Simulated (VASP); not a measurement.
HfS2:

```xyz
3
Lattice="3.6397 0.0000 0.0000 -1.8198 3.1520 0.0000 0.0000 0.0000 6.0556" Properties=species:S:1:pos:R:3 pbc="T T T"
Hf    0.0000    0.0000    0.0000
S     0.0000    2.1014    1.4294
S     1.8198    1.0507    4.6262
```

The cell is a database's computed one.

- Program: VASP 6.6.1
- Task: relaxation of cell and atoms
- Functional: PBE
- Dispersion: D3(BJ)
- Potentials or basis: VASP PAW PBE potentials, release 64 (Hf_pv, S)
- Cutoff: 600 eV
- k mesh: 8 × 8 × 5
- Occupations: fermi-dirac, width 0.05 eV
- Spin: no spin polarisation

At the start: pressure -1.0 GPa; volume 23.16 Å³/atom.

Where does the relaxation end?

Over 14 steps the energy falls by 9.9 meV/atom and the volume is 21.57 Å³/atom (-6.9 %); space group P-3m1 (No. 164, to 0.05 Å).

Step by step:
```
step  energy change (eV)  largest force (eV/Å)  pressure (GPa)  volume (Å³)
   1              0.0000                0.1608           -1.04        69.47
   2             -0.0062                0.3123            0.69        67.97
   3             -0.0063                0.2959            0.49        68.13
   4             -0.0119                0.1487            0.09        67.82
   5             -0.0133                0.0314           -0.21        67.57
   6             -0.0171                0.0281           -0.21        67.16
   7             -0.0259                0.0151           -0.16        65.95
   8             -0.0259                0.0274            0.26        63.50
   9             -0.0295                0.0148            0.00        64.85
  10             -0.0295                0.0064            0.09        64.52
  11             -0.0296                0.0086            0.07        64.62
  12             -0.0296                0.0101            0.06        64.68
  13             -0.0295                0.0285           -0.23        64.81
  14             -0.0296                0.0019            0.00        64.71
```

Final structure:
```
Hf S
1.0
     3.59987    0.00000    0.00000
    -1.79993    3.11758    0.00000
     0.00000    0.00000    5.76584
Hf S
1 2
Direct
  0.00000 0.00000 0.00000
  0.33333 0.66667 0.25206
  0.66667 0.33333 0.74794
```

Timing: the PBE+D3(BJ) cell relaxation behind this (3 atoms in its input) took 3.7 min on one MPI rank of Intel Xeon 6975P-C (Granite Rapids). Launch command: `mpirun -np 1 vasp_std > vasp.out`. The host was shared with other jobs, which can slow a run.
